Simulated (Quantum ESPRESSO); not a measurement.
A run of Quantum ESPRESSO 7.5 is set up as follows.

File pw.in:

```
&CONTROL
  calculation = 'scf'
  prefix = 'pwscf'
  outdir = './tmp'
  pseudo_dir = './pseudo'
  tprnfor = .true.
  tstress = .true.
  disk_io = 'nowf'
/
&SYSTEM
  ibrav = 0
  nat = 5
  ntyp = 3
  ecutwfc = 56
  ecutrho = 448
  nbnd = 34
  occupations = 'smearing'
  smearing = 'fd'
  degauss = 0.00367493
  nspin = 2
  starting_magnetization(1) = 0
  starting_magnetization(2) = 0.1875
  starting_magnetization(3) = 0
/
&ELECTRONS
  conv_thr = 1d-09
  electron_maxstep = 120
  mixing_beta = 0.3
/
ATOMIC_SPECIES
Sr    87.6200 sr_pbesol_v1.uspp.F.UPF
Fe    55.8450 fe_pbesol_v1.5.uspp.F.UPF
O     15.9990 o_pbesol_v1.2.uspp.F.UPF
CELL_PARAMETERS bohr
   7.2354094515    0.0000000000    0.0000000000
   0.0000000000    7.2354094515    0.0000000000
   0.0000000000    0.0000000000    7.2354094515
ATOMIC_POSITIONS bohr
Sr     0.0000000000    0.0000000000    0.0000000000
Fe     3.6177047258    3.6177047258    3.6177047258
O      3.6177047258    3.6177047258    0.0000000000
O      3.6177047258    0.0000000000    3.6177047258
O      0.0000000000    3.6177047258    3.6177047258
K_POINTS automatic
5 5 5 0 0 0
```

Potentials or basis: GBRV 1.5 PBEsol.

Launch:

```sh
$ OMP_NUM_THREADS=1 mpirun -n 2 pw.x -nk 2 -in pw.in > pw.out
```

**Question.** Predict the net moment.

**Answer.** 3.15 μB per cell.

**Question.** Estimate the site moments.

**Answer.** Sr +0.01; Fe +2.50; O +0.12 μB.

Caveat: the k mesh is coarse; a cell with one magnetic atom can't hold antiferromagnetic order, which such compounds often take.

The PBEsol single point behind this (5 atoms in its input) took 80 s of wall time on 2 MPI ranks of AMD EPYC (Zen 3). The host was shared with other jobs, which can slow a run.
